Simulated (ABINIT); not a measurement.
The system is TiPt.

```
Pt Ti
1.0
     3.19200    0.00000    0.00000
     0.00000    3.19200    0.00000
     0.00000    0.00000    3.19200
Pt Ti
1 1
Direct
  0.00000 0.00000 0.00000
  0.50000 0.50000 0.50000
```

Program: ABINIT 10.8.3 (patched build). Alike in all runs: task band structure; potentials or basis JTH PAW PBE v2.0; no spin polarisation; cell as given; k mesh 8 × 8 × 8; cutoff (eV) 517; smearing fermi-dirac 0.05 eV.

Task: Order these runs on this cell by their pressure, lowest first.
A. level r2SCAN
B. level SCAN
C. level LDA
D. level BLYP

Result: C (-13.1 GPa), B (-8.1 GPa), A (-5.5 GPa), D (5.7 GPa).

Caveats: the PAW data sets were made with another functional, which shifts forces and pressure a little.

Runs at the PBE level aren't shown here.

Run times: 4 timed runs behind this (inputs of 2 atoms) took 58 s to 1.8 min of wall time each, on one thread of Intel Xeon 6975P-C (Granite Rapids). The hosts were shared with other jobs.
